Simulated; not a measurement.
A 2-atom cell of TlBr (Fm-3m) from a materials database, relaxed with r2SCAN+rVV10: space group Fm-3m (No. 225), cubic; conventional cell a = 6.603 Å, 35.99 Å³ an atom. Around Tl lie 6 Br at 3.30 Å; around Br lie 6 Tl at 3.30 Å. The primitive cell holds 2 atoms in 71.98 Å³. No magnetic order and no zero-point or thermal motion.

Computed values: PBE gives a gap of 2.04 eV and PBE0 (25 % exact exchange) 3.36 eV; one over PBE's mean ε∞ is 0.197. HSE06+SOC (4×4×4) gives a least gap of 2.47 eV, direct. r2SCAN's ε∞ is 4.72.

(1) What is the density?

(2) Taking the gap as linear in the share of unscreened exchange, estimate the gap of the hybrid whose share is 1/ε∞.

(3) At what wavelength does absorption set in by HSE06+SOC, excitons left aside?

(4) What refractive index and reflectivity at normal incidence follow, below the gap and above the phonons?

## Answers

(1) The cell holds 1 Tl, 1 Br: M = 1×204.380 + 1×79.904 = 284.28 u in V = 71.98 Å³. ρ = 1.66054 × M/V = 1.66054 × 284.28/71.98 = 6.558 g/cm³, for the static r2SCAN+rVV10 lattice.

(2) The slope is (3.36 − 2.04)/0.25 = 5.28 eV per unit share, so E_g ≈ 2.04 + 5.28 × 0.197 = 3.08 eV. The run with that share gives 3.08 eV (4×4×4 mesh), 0.00 eV from the straight line.

(3) λ = 1239.84 eV nm/E: 502 nm for the least gap. The direct edge lies in the visible range.

(4) n = √4.72 = 2.173; R = ((n − 1)/(n + 1))² = (1.173/3.173)² = 13.7 % a face.

Only the levels marked +SOC include spin-orbit coupling.

The meshes of the hybrids are coarse, so their gaps aren't converged to the digits shown.

Run times: 9 timed runs behind this (inputs of 2 atoms) took 1.7 s to 3 min of wall time each (median 34 s), on 2 threads of Arm Neoverse N1. Of these: PBE band structure, 2.8 s; r2SCAN+rVV10 relaxation, 30 s; PBE0 single point, 47 s. Launch command: `dft run input.yaml --threads 2 --pin off --max-ram 2211MiB --backend cpu --events-out ev --progress --plain --runs-dir out`. This isn't a like-for-like benchmark. The hosts were shared, and the program was a development build.
